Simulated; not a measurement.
The cell is KSb4F13 (I-4) from a database of computed structures; cell and atoms were relaxed with r2SCAN+rVV10. K is surrounded by 8 F at 2.62–2.90 Å; Sb is surrounded by 4 F at 1.96–2.47 Å; F is surrounded by 1 Sb at 1.96 Å and 1 K at 2.90 Å; F is surrounded by 1 Sb at 1.99 Å and 1 K at 2.62 Å; F is surrounded by 4 Sb at 2.47 Å; F is surrounded by 1 Sb at 1.99 Å.

Space group I-4 (No. 82). a = 9.374 Å, b = 9.374 Å, c = 6.324 Å, α = 90.00°, β = 90.00°, γ = 90.00°
```csv
atom,site,symmetry,x,y,z
K,2b,-4..,0.0000,0.0000,0.5000
Sb,8g,1,0.0276,0.2977,0.0021
F,8g,1,0.7294,0.5972,0.2714
F,8g,1,0.3523,0.4274,0.6642
F,2c,-4..,0.0000,0.5000,0.2500
F,8g,1,0.0829,0.3656,0.5967
```

4 runs of a PAW code on this cell differ in the functional (and in the settings that go with it). Levels are in eV from each run's valence top; v1 is the last filled band, c1 the first empty one.

Run A, mean stress +1.6 GPa (compression positive):
```tsv
point	v5	v3	v1	c1	c2	c3
Γ	-2.65	-0.42	0.00	6.69	7.04	7.39
X	-2.60	-0.90	-0.08	6.55	6.80	7.03
M	-2.68	-0.58	-0.39	6.18	6.85	6.99
Z	-2.67	-0.46	-0.45	6.13	6.70	6.95
```

Run B, mean stress +1.5 GPa (compression positive):
```tsv
point	v5	v3	v1	c1	c2	c3
Γ	-2.67	-0.42	0.00	7.44	7.80	8.15
X	-2.62	-0.91	-0.08	7.31	7.56	7.79
M	-2.70	-0.58	-0.40	6.93	7.60	7.74
Z	-2.70	-0.46	-0.45	6.88	7.45	7.70
```

Run C, mean stress +1.0 GPa (compression positive):
```tsv
point	v5	v3	v1	c1	c2	c3
Γ	-2.12	-0.37	0.00	5.86	6.17	6.50
X	-2.07	-0.81	-0.05	5.72	5.96	6.16
M	-2.15	-0.52	-0.33	5.35	6.02	6.14
Z	-2.14	-0.39	-0.39	5.30	5.87	6.10
```

Run D, mean stress +5.3 GPa (compression positive):
```tsv
point	v5	v3	v1	c1	c2	c3
Γ	-1.88	-0.35	0.00	5.37	5.66	6.00
X	-1.83	-0.77	-0.04	5.24	5.45	5.68
M	-1.91	-0.49	-0.30	4.88	5.52	5.65
Z	-1.90	-0.37	-0.36	4.83	5.37	5.59
```

Q: Match the runs to PBE, r2SCAN, HSE06, PBE0.

A: A is HSE06, B is PBE0, C is r2SCAN, D is PBE. In order of the gap: PBE 4.78, r2SCAN 5.26, HSE06 6.08, PBE0 6.83 eV.

Spin-unpolarised throughout; all numbers are computed.

Spin-orbit coupling is left out, which matters wherever the heavy atoms make up the band edges.

The program warns that its thresholds are loose for a hybrid's stress.

Time and hardware: 6 timed runs behind this (inputs of 18 atoms) took 26 s to 2.9 min of wall time each (median 51 s), on one NVIDIA H100 GPU, with 4 threads of AMD EPYC 7R13 (Zen 3). Of these: r2SCAN single point, 26 s; PBE band structure, 31 s; r2SCAN+rVV10 relaxation, 49 s; PBE0 single point, 2.1 min; HSE06 single point, 2.9 min. This isn't a like-for-like benchmark. The hosts were shared with other jobs. The program was a development build.
